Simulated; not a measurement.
Relax this structure to zero stress and force, keeping its symmetry:

```cif
data_structure
_symmetry_space_group_name_H-M 'Fm-3m'
_symmetry_Int_Tables_number 225
_cell_length_a 8.9166
_cell_length_b 8.9166
_cell_length_c 8.9166
_cell_angle_alpha 90.000
_cell_angle_beta 90.000
_cell_angle_gamma 90.000
_cell_volume 708.91
loop_
_atom_site_label
_atom_site_type_symbol
_atom_site_symmetry_multiplicity
_atom_site_Wyckoff_symbol
_atom_site_fract_x
_atom_site_fract_y
_atom_site_fract_z
_atom_site_occupancy
K1 K 8 c 0.25000 0.25000 0.75000 1
Na1 Na 4 b 0.50000 0.00000 0.00000 1
Y1 Y 4 a 0.00000 0.00000 0.00000 1
F1 F 24 e 0.24440 0.00000 0.00000 1
```

Level of theory: DFT PBE, scalar-relativistic, plane waves, PAW.

Settings: cutoff 420 eV, Γ-centred mesh 6×6×6 on the computed 10-atom cell, Gaussian smearing of 0.02 eV; no spin polarisation.

Task: What does it relax to?

Result: The volume goes down by 0.10 Å³/atom to 17.62 Å³/atom, and the energy falls by 0.5 meV/atom. Final structure:
```
K Na Y F
1.0
     0.00000    4.44973    4.44973
     4.44973    0.00000    4.44973
     4.44973    4.44973    0.00000
K Na Y F
2 1 1 6
Direct
  0.75000 0.75000 0.75000
  0.25000 0.25000 0.25000
  0.50000 0.50000 0.50000
  0.00000 0.00000 0.00000
  0.75633 0.24367 0.24367
  0.24367 0.24367 0.75633
  0.24367 0.75633 0.75633
  0.24367 0.75633 0.24367
  0.75633 0.24367 0.75633
  0.75633 0.75633 0.24367
```

Cost: 1 run of about 0.99 core-minutes, on AMD EPYC (Zen 3) (shared hosts).